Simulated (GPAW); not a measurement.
Runs of GPAW 26.7.0 on C. The structure is hexagonal, space group P6_3/mmc (No. 194). Conventional cell: a = 2.522 Å, b = 2.522 Å, c = 8.237 Å, α = 90.00°, β = 90.00°, γ = 120.00°. C (site symmetry 3m) is surrounded by 4 C at 1.54 Å. C (site symmetry 3m) is surrounded by 4 C at 1.54 Å. This is a hexagonal form of diamond, not graphite.

```csv
task,level,potentials or basis,cell,k mesh,cutoff (eV),maxiter,band path,band points,older calculator (legacy_gpaw),optimizer,other keys,gap on the mesh (eV),pressure (GPa),relaxed volume (Å³/atom),largest force (eV/Å)
band structure,WC,"PAW data sets generated in the run's folder for this functional, pw",as given,7 × 7 × 2,800,150,"GMKGALHA,LM,KH",80,-,-,-,4.32,-4.6,-,0.33
single point,PBE,"GPAW PAW data sets (gpaw-data 1.2.1), pw",as given,6 × 6 × 2,800,80,-,-,-,-,"several, not listed",4.46,1.9,-,0.33
band structure,optB88-vdW,"GPAW PAW data sets (gpaw-data 1.2.1), pw",as given,7 × 7 × 2,800,150,"GMKGALHA,LM,KH",60,yes,-,-,(d),-,-,0.34
relaxation of cell and atoms,PBEsol,"PAW data sets generated in the run's folder for this functional, pw",relaxed,7 × 7 × 2,800,150,-,-,-,BFGS,-,4.43,0.1,5.61,-
relaxation of cell and atoms,mBEEF,"GPAW PAW data sets (gpaw-data 1.2.1), pw",relaxed,7 × 7 × 2,800,150,-,-,-,FIRE,-,4.96,-0.2,5.60,0.01
relaxation of cell and atoms,revPBE+D4,"the program's PAW data sets (release 1.2.1) made for this functional, pw",relaxed,7 × 7 × 2,800,150,-,-,-,BFGS,-,(b),0.2,5.59,0.01
relaxation of cell and atoms,BLYP+D4,"PAW data sets generated in the run's folder for this functional, pw",relaxed,7 × 7 × 2,800,150,-,-,-,LBFGS,-,4.89,-0.1,5.68,0.01
relaxation of cell and atoms,SCAN+D4,"GPAW PAW data sets (gpaw-data 1.2.1), pw",relaxed,7 × 7 × 2,800,150,-,-,-,FIRE,-,4.99,-0.2,5.58,0.01
band structure,OLYP,"PAW data sets generated in the run's folder for this functional, pw",as given,7 × 7 × 2,800,150,"GMKGALHA,LM,KH",80,-,-,-,4.42,-1.5,-,0.32
relaxation of cell and atoms,WC,"PAW data sets generated in the run's folder for this functional, pw",relaxed,7 × 7 × 2,800,150,-,-,-,LBFGS,-,4.49,0.2,5.61,0.01
single point,PBE,"GPAW PAW data sets (gpaw-data 1.2.1), pw",as given,7 × 7 × 2,900,75,-,-,-,-,"several, not listed",4.42,2.0,-,0.33
band structure,rSCAN,"GPAW PAW data sets (gpaw-data 1.2.1), pw",as given,7 × 7 × 2,800,150,"GMKGALHA,LM,KH",60,-,-,-,(a),-4.6,-,(c)
```

Alike in all rows: no spin polarisation; smearing fermi-dirac 0.05 eV; the mesh is coarse, so values aren't converged.

Fill in the values left out.

(a) 4.67; (b) 4.58; (c) 0.36; (d) 4.62.

Caveats: some runs use coarse meshes; an odd mesh through Γ misses points on the zone boundary, where band edges often lie (some runs); the real-space grid changes only in steps as the cell moves (some runs); the PAW data sets were made with another functional, which shifts forces and pressure a little (some runs).

Cost: 12 timed runs behind this (inputs of 8 atoms) took 14 s to 27 min of wall time each (median 1.8 min), on one thread of various AMD EPYC and Intel Xeon processors. Among them: PBE single point (2 runs), 14 to 17 s each; OLYP band structure, 54 s; PBEsol cell relaxation, 95 s; revPBE+D4 cell relaxation, 2 min; BLYP+D4 cell relaxation, 2.5 min; mBEEF cell relaxation, 27 min. The times give a sense of scale, and aren't a controlled comparison. The hosts were shared with other jobs.
